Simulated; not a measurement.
# CsBr: a single-point run

Aim: a sound single-point run of CsBr. The structure is shown as the input types it.

The COD entry's cell or inner coordinates are ideal or old and differ from later refinements, so a difference from it is no clean test against experiment.

Method: DFT, PBE, PAW with the program's default frozen-core files, scalar-relativistic.

**1. The starting structure**

Symmetry: Pm-3m, No. 221, cubic system. The conventional cell has a = 3.000 Å, b = 3.000 Å, c = 3.000 Å, α = 90.00°, β = 90.00°, γ = 90.00°. Cs (site symmetry m-3m) is surrounded by 8 Br at 2.60 Å. Around Br (site symmetry m-3m) lie 8 Cs at 2.60 Å.

Coordinates:

```
Cs Br
1.0
     3.00020    0.00000    0.00000
     0.00000    3.00020    0.00000
     0.00000    0.00000    3.00020
Cs Br
1 1
Direct
  0.00000 0.00000 0.00000
  0.50000 0.50000 0.50000
```

**2. The calculation**

input.yaml

```yaml
crystal:
  lattice:
    - [3.0002, 0.0, 0.0]
    - [0.0, 3.0002, 0.0]
    - [0.0, 0.0, 3.0002]
  atoms:
    - { symbol: Cs, position: [0.0, 0.0, 0.0] }
    - { symbol: Br, position: [0.5, 0.5, 0.5] }
kpoints:
  mp_grid: { grid: [6, 6, 6] }
  band_path:
    path:
      - [0.0, 0.0, 0.0]
      - [0.0, 0.5, 0.0]
      - [0.5, 0.5, 0.0]
      - [0.0, 0.0, 0.0]
      - [0.5, 0.5, 0.5]
      - [0.0, 0.5, 0.0]
      - [0.5, 0.5, 0.5]
      - [0.5, 0.5, 0.0]
    npoints: 14
scf:
  occupations: { method: fermi_dirac, width: 0.03 }
  max_iter: 50
hamiltonian:
  xc: pbe
  pseudopotentials: { kind: paw }
output:
  forces: true
  stress: true
  eigenvalues: true
  efg: { contact_densities: true }
  populations: true
```

Run with:

```bash
$ dft run input.yaml --threads 1 --pin off --max-ram 2048MiB --backend cpu --events-out ev --progress --plain --runs-dir out
```

What happens when this is run?

The run converged and reported no error, with warnings (gradients without spin orbit). It gives a pressure of 212 GPa, which is large; a structure far from rest gives such values too, whatever the setting.

The structure was scaled down until the atoms press into each other. The shortest distance in the input is 2.60 Å, between atoms 1 (Cs) and 2 (Br).

Remedy: restore the intended size.

Cost: of two timed runs behind this (inputs of 2 atoms), the shorter needed 3 s of wall time and the longer 3.2 s, on one thread of Arm Neoverse V2. The hosts were shared, so the times are rough. The program was a development build.
